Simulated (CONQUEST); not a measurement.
**BeTe under changes of volume**

One of the cells (21.254 Å³/atom); the others are scaled copies at fixed shape and fractional positions:

```xyz
4
Lattice="3.9174 0.0000 0.0000 0.0000 3.9174 0.0000 0.0000 0.0000 5.5400" Properties=species:S:1:pos:R:3 pbc="T T T"
Te    0.0000    1.9587    1.3850
Te    1.9587    0.0000    4.1550
Be    0.0000    0.0000    0.0000
Be    1.9587    1.9587    2.7700
```

* Program: CONQUEST 1.3
* Functional: PBEsol
* Potentials or basis: PseudoDojo NC PBEsol, DZP, grid of 40 × 40 × 60 points
* k mesh: 7 × 7 × 5
* Occupations: fermi-dirac, width 0.05 eV
* Spin: no spin polarisation

```tsv
volume (Å³/atom)	energy over the lowest point (meV/atom)	pressure (GPa)	gap on the mesh (eV)
19.979	?	?	?
20.404	34.59	6.4	1.75
20.829	19.72	4.8	1.81
21.254	9.12	3.2	1.86
21.679	2.88	1.6	1.92
22.104	0.06	0.5	1.96
22.529	0.00	-0.5	2.01
```

Question: What does the run at 19.979 Å³/atom give?

Answer: Energy over the lowest point 54.01 meV/atom; pressure 8.2 GPa; gap on the mesh 1.69 eV.

Worked out: A Birch-Murnaghan fit of order 3 (a polynomial in V^(-2/3)) to the other rows has its minimum at 22.31 Å³/atom with B0 = V·E''(V) = 54 GPa and B' = 7.3. It gives 55.05 meV/atom at 19.979 Å³/atom, against the run's 54.01, and -dE/dV = 8.8 GPa, against 8.2. A straight line through the other rows of the gap, of slope 2.61 eV per unit of ln V, extrapolates to 1.70 eV, against the run's 1.69.

Energies are extrapolated to zero smearing.

Caveats: spin-orbit coupling is left out, which moves the levels of the heavy elements; an odd mesh through Γ misses points on the zone boundary, where band edges often lie; the basis of atomic orbitals isn't converged, which shifts pressures, moduli and gaps; the run breaks the cell's symmetry a little (some runs).

Time and hardware: 7 timed runs behind this (PBEsol equation of state) took 48 to 59 s of wall time each (median 55 s), on one thread of AMD EPYC 7R43 (Zen 3). Launch command: `OMP_NUM_THREADS=1 Conquest`. The hosts were shared with other jobs, which can slow a run.
